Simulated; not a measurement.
# YSi (CrB type): from the first guess to the electronic structure, part 2 of 2

Task: find the zero-pressure cell of YSi (CrB type) and describe its electrons. This structure was made by substitution into a known type, so it needn't be the compound's stable form.

DFT PBEsol, scalar-relativistic, plane waves, PAW. Earlier steps stand in the parts before.

**4. Bands and density of states at the final cell**

The input, input.yaml:

```yaml
crystal:
  lattice:
    - [2.1167717456, -5.2343844046, 0.0]
    - [2.1167717456, 5.2343844046, 0.0]
    - [0.0, 0.0, 3.8000523625]
  atoms:
    - { symbol: "Y", position: [0.8592574897, 0.1407425103, 0.25] }
    - { symbol: "Y", position: [0.1407425103, 0.8592574897, 0.75] }
    - { symbol: Si, position: [0.5759909626, 0.4240090374, 0.25] }
    - { symbol: Si, position: [0.4240090374, 0.5759909626, 0.75] }
basis:
  ecutwfc: 420
  ecutrho_ratio: 4
kpoints:
  mp_grid: { grid: [8, 8, 8] }
  band_path:
    path:
      - [[0.0, 0.0, 0.0], [-0.5, 0.5, 0.0], [-0.29088433, 0.70911567, 0.0]]
      - [[0.29088433, 0.29088433, 0.0], [0.0, 0.0, 0.0], [0.0, 0.0, 0.5], [0.29088433, 0.29088433, 0.5]]
      - [[-0.29088433, 0.70911567, 0.5], [-0.5, 0.5, 0.5], [-0.5, 0.5, 0.0]]
      - [[0.0, 0.0, 0.0], [0.0, 0.5, 0.0], [0.0, 0.5, 0.5], [0.0, 0.0, 0.5], [-0.5, 0.5, 0.5]]
    npoints: 14
hamiltonian:
  xc: pbesol
scf:
  occupations: { method: gaussian, width: 0.05 }
  n_extra_bands: 15
output:
  forces: true
  stress: true
  eigenvalues: true
  populations: true
  dos: { projected: true, de: 0.02, nscf_kmesh: { grid: [12, 12, 12] } }
  bader: false
  write_density: true
  write_potential: true
  elf: true
  volumetric_format: npy
```

Command:

```console
> dft run input.yaml --threads 4 --pin off --max-ram 4096MiB --backend cpu --events-out ev --progress --plain --runs-dir out
```

The program printed:

```text
Warning: RAYON_NUM_THREADS=4 ignored (pool sized by the plan → 4); use --threads N
scf.n_extra_bands = 15 over 15 filled bands (N_el = 30.0): the run solves 30 bands
Engine: dft, aarch64-unknown-linux-gnu
Pseudopotentials: kind: paw
Pseudopotential: Y, paw, valence charge 11, recommended cutoff 420 eV (normal), Y.paw
Pseudopotential: Si, paw, valence charge 4, recommended cutoff 420 eV (normal), Si.paw
Functional definition: PBEsol
  exchange = pbesol_x
  correlation = pbesol_c
Crystal: 4 atoms, lattice volume = 84.209 Å³
Basis set: ecut = 420 eV, 1671 PW (Γ), exchange–correlation on 80×80×54 points (8 copies of the dense FFT grid, shifted against one another)
Bands: 30, of which v1, the nominal top of the filled ones, is band 15 counted from 1 (14 counted from 0)
Symmetry: 8 space group operations
Space group: Cmcm (ITA 63), of the structure as read, at distance tolerance 4.4e-5 Å
k-points: 105 of 512
Non-local potential: Y, projectors of the file, l = 0: 3, l = 1: 2, l = 2: 2, l = 3: 1
Non-local potential: Si, projectors of the file, l = 0: 2, l = 1: 2, l = 2: 2
PAW form: soft (Blöchl's): semilocal exchange-correlation on the pseudo side does not see the compensation charge
PAW frozen core: Y, regenerated for the run's functional, and the local potential with it (the file was generated under x = pbe(κ = 0.804, μ = 0.2195149727645171), c = pbe(β = 0.06672455060314922))
PAW frozen core: Si, regenerated for the run's functional, and the local potential with it (the file was generated under x = pbe(κ = 0.804, μ = 0.2195149727645171), c = pbe(β = 0.06672455060314922))
PAW one-centre angular grid: Y, 590 points (default); XC on 64 Gauss nodes
PAW one-centre angular grid: Si, 110 points (default); XC on 64 Gauss nodes
Initial density: superposition of atomic densities (neutral atoms: chi_scale 0, normalization atom), corrected by the library's trained network
Initial wavefunctions: pseudopotential atomic-orbital guess
Functional: x = pbesol(κ = 0.804, μ = 0.12345679012345678), c = pbesol(β = 0.046)
SCF iter   1: F=—  HF=-8836.856963 eV  |F-HF|=—  |Δ(HF+E_count)|=         —  Δρ=3.33e-3  dr2=1.70e-2  ethr=1.77e-3  ⟨swp⟩=5.0  Hψ=14458  notcnv=0  defer=194
preconditioner: auto → Kerker (q_TF=auto, 2.297 Å⁻¹)  [metal: Δε(μ)=0.041 eV  Ē_g=8.753 eV  σ=0.050 eV  W_gap=0.40  n_scr=12 (ndim 8)  ℏωp=15.1 eV  f_vac=0.000  D(μ)=1.21/eV (n_scr^D=6)]
SCF iter   2: F=—  HF=-8836.853962 eV  |F-HF|=—  |Δ(HF+E_count)|=   3.00e-3  Δρ=1.96e-3  dr2=5.95e-3  ethr=5.67e-5  ⟨swp⟩=1.0  Hψ=3990  notcnv=0  defer=632
SCF iter   3: F=—  HF=-8836.852738 eV  |F-HF|=—  |Δ(HF+E_count)|=   1.22e-3  Δρ=2.98e-4  dr2=2.09e-4  ethr=1.98e-5  ⟨swp⟩=2.0  Hψ=2741  notcnv=0  defer=632
SCF iter   4: F=—  HF=-8836.852688 eV  |F-HF|=—  |Δ(HF+E_count)|=   4.91e-5  Δρ=8.76e-5  dr2=9.94e-6  ethr=6.95e-7  ⟨swp⟩=2.2  Hψ=2924  notcnv=0  defer=632
SCF iter   5: F=—  HF=-8836.852685 eV  |F-HF|=—  |Δ(HF+E_count)|=   3.14e-6  Δρ=1.73e-5  dr2=3.00e-7  ethr=3.31e-8  ⟨swp⟩=2.4  Hψ=2925  notcnv=0  defer=632
SCF iter   6: F=-8836.852685 eV  HF=-8836.852685 eV  |F-HF|=1.80e-9  |Δ(HF+E_count)|=   2.50e-8  Δρ=2.84e-6  dr2=6.44e-9  ethr=3.33e-10  ⟨swp⟩=12.6  Hψ=21119  notcnv=0
SCF 1 converged in 6 iterations: F = -8836.852685 eV  dr2 = 6.44e-9
NSCF: frozen V_eff on 158 k-points
NSCF: frozen V_eff on 301 k-points
SCF converged after 6 iterations
Free energy (F): -8836.852685 eV
Harris-Foulkes:  -8836.852685 eV  (|F-HF|=1.80e-9)
Internal energy: -8836.850865 eV  (E = F + TS)
E sigma→0 (E₀):  -8836.851775 eV
Entropy (-TS):   -0.001820 eV (-0.455 meV/atom)
Fermi energy:    10.753660 eV
--- Per-component energies (eV) ---
  E_band       = -163.632851
  E_kinetic    = 696.298756
  E_local      = -1166.921764  (includes V_loc(G=0)·N_el)
  E_nonlocal   = 154.281643
  E_hartree    = 380.939442
  E_xc         = -456.672536
  E_vxc        = -495.154654  (∫ρ·V_xc dr)
  E_paw        = -6544.659028  (= ΣΔE_a)
  E_vpaw       = -114.016299  (= ΣTr[D̂ρ^β])
  E_aug_tail   = 0.000016  (compensation charges beyond the density's cutoff)
  E_ewald      = -1900.478061
  E_core_change = 0.360667  (= ΣΔE_core)
  E_smearing   = -0.001820  (= −TS)
  E_closure    = -0.000000  (closes the sum)
  Σ components = -8836.852685   (vs F -8836.852685, Δ=0.00e0)
--- Forces (eV/Å), atoms counted from 1 ---
  atom   1  Y      0.00000000    -0.00813998     0.00000000
  atom   2  Y      0.00000000     0.00813998     0.00000000
  atom   3  Si     0.00000000     0.00218362     0.00000000
  atom   4  Si     0.00000000    -0.00218362     0.00000000
  max |Σ_I F_I| component: 0.00e0 eV/Å
--- Stress (GPa, compression-positive) ---
        0.034353       0.000000       0.000000
        0.000000       0.007248       0.000000
        0.000000       0.000000      -0.005302
  P = ⅓ Tr σ = 0.0121 GPa (0.121 kbar)
--- Band table (eV; the first three rows and the last of 105) ---
  k-point 0: bands = ["-31.2760", "-31.2071", "-11.5943", "-11.3945", "-11.3210", "-11.3087", "-11.1395", "-11.1250", "0.2529", "4.7158", "7.9290", "8.3885", "9.0944", "9.4012", "10.9430", "11.5487", "12.5312", "13.3602", "13.3708", "13.8212", "14.0024", "14.1775", "14.4152", "16.0336", "16.2342", "17.1136", "17.2548", "17.4932", "18.2636", "19.8578"]
  k-point 1: bands = ["-31.2717", "-31.2080", "-11.5745", "-11.3875", "-11.3450", "-11.3081", "-11.1651", "-11.1539", "0.4235", "4.7786", "7.8918", "8.0713", "8.3663", "10.3562", "10.8054", "10.8492", "12.2705", "13.2166", "13.3639", "13.8294", "14.2044", "14.9130", "14.9719", "16.0404", "16.3207", "17.2162", "17.4501", "17.8084", "18.8969", "19.0550"]
  k-point 2: bands = ["-31.2602", "-31.2114", "-11.5191", "-11.3989", "-11.3690", "-11.3080", "-11.2636", "-11.1965", "0.9200", "4.6888", "6.8801", "8.3318", "8.4246", "9.8560", "10.1481", "10.7950", "12.2959", "12.9278", "13.4689", "14.2482", "14.5840", "15.8481", "16.0042", "16.2984", "16.3698", "17.1260", "17.8233", "17.9445", "18.6270", "18.9900"]
  k-point 104: bands = ["-31.2299", "-31.2299", "-11.6123", "-11.6123", "-11.3261", "-11.3261", "-11.1708", "-11.1708", "2.9765", "2.9765", "6.8614", "6.8614", "9.0645", "9.0645", "10.6568", "10.6568", "12.3052", "12.3052", "12.8054", "12.8054", "15.6490", "15.6490", "16.1346", "16.1346", "18.8499", "18.8499", "19.4440", "19.4440", "20.1735", "20.1735"]
--- Löwdin populations: 4 sites ---
  site symbol       q [e]
     0      Y     10.7058
     1      Y     10.7058
     2     Si      4.2145
     3     Si      4.2145
  spilling = 0.005311 (of n_electrons = 30.000000)
```

It took 23 s on 4 threads of an Arm CPU, shared host; peak memory 0.73 GiB.

This gives: volume 21.052 Å³/atom, pressure 0.01 GPa, no gap.

From the band file, the three levels under and over the Fermi level at the path's corners (eV, zero at the Fermi level):

| point | filled | empty |
| --- | --- | --- |
| Γ | -2.37 -1.66 -1.35 | 0.19 0.80 1.78 |
| Y | -1.88 -1.16 -0.73 | 1.44 1.77 2.06 |
| C0 | -2.39 -2.20 -1.85 | 0.61 0.63 1.26 |
| Σ0 | -2.39 -2.20 -1.85 | 0.61 0.63 1.26 |
| Z | -2.16 -1.01 -1.01 | 3.06 3.06 3.61 |
| A0 | -2.06 -0.25 -0.25 | 2.34 2.34 3.85 |
| E0 | -2.06 -0.25 -0.25 | 2.34 2.34 3.85 |
| T | -1.69 -0.10 -0.10 | 1.55 1.55 2.05 |
| S | -2.88 -2.37 -1.75 | 0.37 0.81 1.32 |
| R | -2.25 -0.41 -0.41 | 3.16 3.16 3.63 |

Bands that cross the Fermi level on the path (counted from 0), with the number of crossings: 14: 8, 15: 7.

Counts of states by energy window, in eV from the Fermi level:

| from | to | total | Y 4d | Si 3p | Si 3s | Y 5s |
| --- | --- | --- | --- | --- | --- | --- |
| -7 | -6 | 0.84 | 0.16 | 0.16 | 0.43 | 0.07 |
| -6 | -5 | 0.75 | 0.16 | 0.16 | 0.35 | 0.06 |
| -5 | -4 | 0.47 | 0.08 | 0.28 | 0.03 | 0.07 |
| -4 | -3 | 1.95 | 0.40 | 1.22 | 0.08 | 0.17 |
| -3 | -2 | 2.74 | 0.75 | 1.70 | 0.08 | 0.13 |
| -2 | -1 | 2.53 | 1.00 | 1.36 | 0.04 | 0.05 |
| -1 | 0 | 2.18 | 1.56 | 0.45 | 0.02 | 0.06 |
| 0 | 1 | 2.02 | 1.55 | 0.28 | 0.03 | 0.05 |
| 1 | 2 | 1.94 | 1.34 | 0.33 | 0.09 | 0.05 |
| 2 | 3 | 3.36 | 2.18 | 0.48 | 0.21 | 0.20 |
| 3 | 4 | 3.96 | 2.63 | 0.46 | 0.31 | 0.21 |
| 4 | 5 | 3.54 | 2.24 | 0.55 | 0.22 | 0.20 |
| 5 | 6 | 4.37 | 2.33 | 0.82 | 0.24 | 0.39 |

Below -7 eV the file holds 2.3 more states, down to its end at -10 eV.

Axes a, b and c in the maps are those of this run's conventional cell (a, b, c = 4.234, 10.469, 3.800 Å).

Density in a lattice plane of the grid's cell (edges 10.47 and 3.80 Å, at 0.000 of the third edge), which holds Y and Si.

Values in e/Å³, 6 rows by 12 columns:
```
0.12 0.11 0.10 0.08 0.11 0.17 0.38 0.16 0.36 0.28 3.52 2.09
0.12 0.11 0.10 0.08 0.11 0.17 0.38 0.16 0.36 0.28 3.52 2.09
0.10 0.31 0.57 0.12 0.20 0.35 0.42 0.35 0.20 0.12 0.57 0.31
0.12 2.09 3.52 0.28 0.36 0.16 0.38 0.17 0.11 0.08 0.10 0.11
0.12 2.09 3.52 0.28 0.36 0.16 0.38 0.17 0.11 0.08 0.10 0.11
0.10 0.31 0.57 0.12 0.20 0.35 0.42 0.35 0.20 0.12 0.57 0.31
```
Columns run along the first of these edges and rows up along the second, over one cell in 12 and 6 even steps from the bottom left corner. Atoms in the plane (fractional): Y at (0.14, 0.25), Y at (0.86, 0.75), Si at (0.42, 0.25), Si at (0.58, 0.75).

ELF in the same plane.

Ten even steps from '0' (0.09) to '9' (0.85):
```
010000355456843795089991
033213553224515594197594
010000355456843795089991
001551058878987885015510
019998059734865455300001
049579149551542235531233
019998059734865455300001
001551058878987885015510
```
Columns run along the first of these edges and rows up along the second, over one cell in 24 and 8 even steps from the bottom left corner. Atoms in the plane (fractional): Y at (0.14, 0.25), Y at (0.86, 0.75), Si at (0.42, 0.25), Si at (0.58, 0.75).

Both are smooth fields of the valence electrons: close to the nuclei they are not physical.

The highest ELF values outside the cores: 0.85 beside Si, off the lines to its neighbours, 1.0 Å from Si; 0.80 on the Si–Si line, 1.2 Å from Si; 0.53 between the atoms, 2.3 Å from Y.

**5. Results**

What follows sums up all 2 parts. Changes of volume or cell count from the first structure of part 1.

| quantity | value |
| --- | --- |
| space group | Cmcm (No. 63) |
| conventional cell | a = 4.234 Å, b = 10.469 Å, c = 3.800 Å, α = 90.00°, β = 90.00°, γ = 90.00° |
| volume | 21.052 Å³/atom |
| pressure | 0.01 GPa |
| gap | none (metal) |
| states at the Fermi level | 2.3 per eV per cell |
| highest ELF outside the cores | 0.85, about 1.0 Å from Si |

In words: From the first run shown, the volume went from 22.54 to 21.05 Å³/atom (-6.6 %) in one relaxation, where the pressure is zero within 0.01 GPa. It comes out metallic; the largest share of the states at the Fermi level is Y 4d (80 % of the projected weight). Against the measured lattice constant a of YSi, 4.26 Å (300 K; powder; “Fermi surface studies of a non-trivial topological compound YSi”, 2021, arxiv:2102.04113), the calculated 4.234 Å is off by -0.6 %. The calculation is for 0 K without zero-point motion. A measured lattice constant c of YSi is 3.83 Å (300 K; powder; “Fermi surface studies of a non-trivial topological compound YSi”, 2021, arxiv:2102.04113); the calculated 3.800 Å misses it by -0.8 %.
